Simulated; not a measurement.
## Calculated quadrupolar parameters for Na₂CaP₂O₇

The cell is a Materials Project structure (computed, not necessarily an observed phase), atoms as given.

Space group P-1 (No. 2); a = 5.4667, b = 7.1798, c = 8.9288 Å, α = 69.39°, β = 89.13°, γ = 88.90°.

```
site  Wyckoff  site symmetry       x       y       z
 Na1       2i              1  0.2343  0.8610  0.5489
 Na2       2i              1  0.7339  0.2108  0.0186
  Ca       2i              1  0.2314  0.2473  0.7203
  P7       2i              1  0.2476  0.1171  0.1744
  P9       2i              1  0.2940  0.4314  0.3095
 O11       2i              1  0.5427  0.9967  0.7172
 O12       2i              1  0.7231  0.8727  0.9992
 O13       2i              1  0.1596  0.6323  0.2476
 O14       2i              1  0.7286  0.6486  0.8424
 O15       2i              1  0.0083  0.9480  0.7565
 O16       2i              1  0.4310  0.5485  0.6698
 O17       2i              1  0.8266  0.7240  0.5451
```

One atom of each set is listed.

Method: Kohn–Sham DFT, r2SCAN, plane waves and PAW, scalar-relativistic, 500 eV cutoff, Γ-centred 4×4×3 k-points, Fermi–Dirac smearing 0.02 eV.

C_Q = eQV_zz/h, which is 24.18 MHz for Q = 1 b and V_zz = 10²¹ V/m²; η = (V_xx − V_yy)/V_zz.

²³Na: I = 3/2, Q = 104.0 mb; ⁴³Ca: I = 7/2, Q = -40.80 mb; 17O: I = 5/2, Q = -25.58 mb. Nuclear quadrupole moments: year-2017 set (Pyykkö).

```tsv
site	atoms	first shell	V_zz (10²¹ V/m²)	η	C_Q (MHz)
Na1	2	7 O at 2.37–2.91 Å; also 1 Na at 3.15 Å	0.43	0.36	1.09
Na2	2	5 O at 2.31–2.75 Å; also 3 O at 2.98–3.10 Å	-1.24	0.49	-3.12
Ca	2	6 O at 2.33–2.46 Å	1.20	0.77	-1.18
P7	2	4 O at 1.53–1.64 Å	5.75	0.10	–
P9	2	4 O at 1.53–1.66 Å	6.19	0.02	–
O11	2	1 P at 1.54 Å; also 1 Ca at 2.46 Å, 3 Na at 2.54–2.75 Å	8.72	0.07	-5.39
O12	2	1 P at 1.53 Å; also 1 Ca at 2.36 Å, 3 Na at 2.50–3.03 Å	8.75	0.13	-5.41
O13	2	1 P at 1.53 Å; also 1 Na at 2.31 Å, 1 Ca at 2.34 Å	8.61	0.14	-5.33
O14	2	2 P at 1.64–1.66 Å, angle 125°; also 2 Na at 2.98–3.10 Å	12.20	0.64	-7.55
O15	2	1 P at 1.53 Å; also 3 Na at 2.39–2.91 Å, 1 Ca at 2.41 Å	8.62	0.01	-5.33
O16	2	1 P at 1.53 Å; also 1 Ca at 2.34 Å, 1 Na at 2.37 Å	8.61	0.07	-5.32
O17	2	1 P at 1.53 Å; also 1 Ca at 2.33 Å, 2 Na at 2.46–2.81 Å	8.64	0.16	-5.35
```

At O11, O12, O13, O15, O16 and O17 V_zz points along its bond to P (within 2°) in each case. At O14 V_zz runs parallel to the line that joins its two neighbours (within 1°).

P has no stable isotope with a ground-state quadrupole moment in the table, so no C_Q is given.

The largest force is 0.6 eV/Å, so the atoms aren't at the calculated equilibrium and relaxing them would move these values.

Run time: the run behind this (24 atoms in its input) took 2.4 min (wall time) on one thread of Intel Xeon Platinum 8259CL (Skylake/Cascade Lake). Command: `dft run input.yaml --threads 1 --pin off --max-ram 2560MiB --backend cpu --events-out ev --progress --plain --runs-dir out`. The host was shared, so the time is rough. The program was a development build.
